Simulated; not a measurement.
GdSi2Ag2:

```
Gd Ag Si
1.0
    -2.07550    2.07550    5.35450
     2.07550   -2.07550    5.35450
     2.07550    2.07550   -5.35450
Gd Ag Si
1 2 2
Direct
  0.00000 0.00000 0.00000
  0.25000 0.75000 0.50000
  0.75000 0.25000 0.50000
  0.62500 0.62500 0.00000
  0.37500 0.37500 0.00000
```

- Program: an electronic-structure code
- Task: single point
- Functional: PBE
- Potentials or basis: built-in PAW
- Cutoff: 420 eV (not typed: the program's choice for these potentials)
- k mesh: 9 × 9 × 9
- Occupations: fermi-dirac, width 0.05 eV
- Spin: collinear spin, ferromagnetic start
- Starting moments: [7.0, 0.0, 0.0, 0.0, 0.0] μB

On this cell: pressure 5.2 GPa; largest force 2.787 eV/Å; net moment 6.98 μB per cell; site moments Gd +6.97; Ag -0.01; Si -0.02 μB; band gap on the k mesh none (metal or under the smearing width).

The same run follows on a disturbed copy (atoms moved at random, drawn with an rms of 0.05 Å):

```
Gd Ag Si
1.0
    -2.07550    2.07550    5.35450
     2.07550   -2.07550    5.35450
     2.07550    2.07550   -5.35450
Gd Ag Si
1 2 2
Cartesian
  -0.0173 -0.0087 -0.0290
  2.0795 0.0288 2.6806
  -0.0656 2.0750 2.6469
  0.0059 0.0239 6.7078
  -0.0477 0.0360 4.0557
```

Question: What changes?

Answer: The energy (extrapolated to zero smearing) moves by -2.9 meV/atom; pressure 5.2 GPa; largest force 3.002 eV/Å; net moment 6.98 μB per cell; site moments Gd +6.96; Ag -0.01; Si -0.02 μB; band gap on the k mesh none (metal or under the smearing width).

Forces in eV/Å, atoms in the order of the input:
```
Gd  -0.032  0.122  0.105
Ag  -0.511 -0.142  0.065
Ag   0.736  0.252  0.273
Si  -0.612  0.035 -2.939
Si   0.419 -0.267  2.495
```

Stress tensor (GPa, compression positive):
```
 8.26  0.04  1.42
 0.04  7.40 -0.38
 1.42 -0.38 -0.16
```

Caveats: spin-orbit coupling is left out, which moves the levels of the heavy elements; the cell's inner coordinates are idealised or old, which leaves forces on the atoms; without U or exact exchange the f levels are misplaced, which can shift volumes.

Run times: of two timed runs behind this (PBE single point; inputs of 5 atoms), the shorter needed 26 s of wall time and the longer 5.3 min, on 2 threads of Arm Neoverse V1. Launch command: `dft run input.yaml --threads 2 --pin off --max-ram 5120MiB --backend cpu --events-out ev --progress --plain --runs-dir out`. The hosts were shared, and the program was a development build.
